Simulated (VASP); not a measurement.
# PREC: 11 tests in VASP, partial densities of the band edges

In 11 series on 9 materials only this choice changed; each option is compared with the first row's run of the same material. Wanted: valence top by element within 0.01 shares; conduction bottom by element within 0.01 shares; evenness of the valence-top density within 0.02 (∫n)²/(V∫n²); evenness of the conduction-bottom density within 0.02 (∫n)²/(V∫n²).

| PREC | Runs | Within half of the tolerance | Further off | No result | Median time against the first row |
|---|---|---|---|---|---|
| Accurate | 11 | 11 | 0 | 0 | 1 |
| Normal | 11 | 11 | 0 | 0 | 0.67 |
| Single | 11 | 11 | 0 | 0 | 0.79 |

Times are compared on one kind of processor with the same number of cores, for runs of at least five seconds.

«Normal» saves the most among those that agree in at least nine runs of ten: its median run takes 0.67 of the first row's time. All of them give the same answer within the tolerance, so only the time decides.

Materials: BN, CdS, CdSe, CdTe, GaAs, GaN, MgO, SiC, ZnO.

Run times: 11 timed runs behind this (inputs of 2 to 4 atoms) took 78 s to 44 min of wall time each (median 6.4 min), on 2 to 4 MPI ranks of various AMD EPYC and Intel Xeon processors. The hosts were shared with other jobs, which can slow a run.
